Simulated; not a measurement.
The system is Ta2Se.

```
CELL_PARAMETERS angstrom
3.37500 0.00000 0.00000
0.00000 3.37500 0.00000
0.00000 0.00000 9.83200
ATOMIC_POSITIONS crystal
Ta 0.00000 0.50000 0.92240
Ta 0.50000 0.00000 0.07760
Ta 0.00000 0.50000 0.24470
Ta 0.50000 0.00000 0.75530
Se 0.00000 0.50000 0.63350
Se 0.50000 0.00000 0.36650
```

```yaml
Program: an electronic-structure code
Task: relaxation of cell and atoms
Functional: PBEsol
Dispersion: D3(BJ)-ATM
Potentials_or_basis: built-in PAW
Cutoff: "420 eV (not typed: the program's choice for these potentials)"
k_mesh: 8 × 8 × 3
Occupations: fermi-dirac, width 0.05 eV
Spin: no spin polarisation
```

At the start: volume 18.67 Å³/atom.

Task: How do energy, volume and symmetry change on relaxing?

Result: It ends after 7 steps and the volume is 17.42 Å³/atom (-6.7 %); space group P4/nmm (No. 129, to 0.05 Å).

The path:
| step | energy change (eV) | largest force (eV/Å) | volume (Å³) |
| --- | --- | --- | --- |
| 1 | 0.0000 | 0.1600 | 111.99 |
| 2 | -0.1352 | 0.1227 | 106.73 |
| 3 | -0.1482 | 0.2064 | 103.82 |
| 4 | -0.1533 | 0.0547 | 104.57 |
| 5 | -0.1538 | 0.0131 | 104.51 |
| 6 | -0.1538 | 0.0016 | 104.50 |
| 7 | -0.1522 | 0.0017 | 104.50 |

Final structure:
```xyz
6
Lattice="3.3318 0.0000 0.0000 0.0000 3.3318 0.0000 0.0000 0.0000 9.4136" Properties=species:S:1:pos:R:3 pbc="T T T"
Ta    0.0000    1.6659    8.6638
Ta    1.6659    0.0000    0.7498
Ta    0.0000    1.6659    2.3897
Ta    1.6659    0.0000    7.0239
Se    0.0000    1.6659    5.8533
Se    1.6659    0.0000    3.5603
```

Caveat: the plane-wave basis is chosen anew once the cell has moved, so the energies of steps on either side of that aren't comparable; pairwise dispersion overbinds metals, which lowers pressure and volume; the PAW data sets come from PBE, with cores solved anew for the run's functional, which leaves a small shift of forces and pressure.

Cost: the run behind this (6 atoms in its input) took 1.8 min (wall time) on 2 threads of Intel Xeon at 2.5 GHz (Skylake/Cascade Lake), with a peak memory of 0.53 GiB. Launch command: `dft run input.yaml --threads 2 --pin off --max-ram 5632MiB --backend cpu --events-out ev --progress --plain --runs-dir out`. The host was shared with other jobs. The program was a development build.
